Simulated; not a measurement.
## MoP$_{2}$ at several levels of theory

One geometry, relaxed with PBE, and single points on it; plane waves with PAW potentials, scalar-relativistic unless the row names spin-orbit coupling. No spin polarisation. Meshes are on the primitive cell of 6 atoms. Gaps are the least over mesh and band path; pressure is positive in compression. Smearing is Gaussian, 0.10 eV.

```xyz
6
Lattice="1.5807 -5.6124 0.0000 1.5807 5.6124 0.0000 0.0000 0.0000 5.0074" Properties=species:S:1:pos:R:3 pbc="T T T"
Mo    1.5807   -4.5647    2.4956
Mo    1.5807    4.5647    4.9993
P     1.5807   -0.7790    1.9029
P     1.5807    0.7790    4.4066
P     1.5807    2.2659    0.9845
P     1.5807   -2.2659    3.4882
```

```json
{"level": "PBE", "cutoff (eV)": "420", "k mesh": "12×12×8", "gap (eV)": "0", "pressure (GPa)": "0.0", "rough cost with bands (core-min)": "5"}
```

Q: What do r2SCAN, PBE with spin-orbit coupling, LDA give on the same cell?

A:
| level | cutoff (eV) | k mesh | gap (eV) | pressure (GPa) | rough cost with bands (core-min) |
| --- | --- | --- | --- | --- | --- |
| r2SCAN | 500 | 12×12×8 | 0 | -1.1 | 8 |
| PBE with spin-orbit coupling | 420 | 12×12×8 | 0 | 0.0 | 8 |
| LDA | 420 | 12×12×8 | 0 | -8.2 | 5 |

Hardware used for the timed runs behind this: 2 threads of Arm Neoverse V2. The hosts were shared, and the program was a development build.
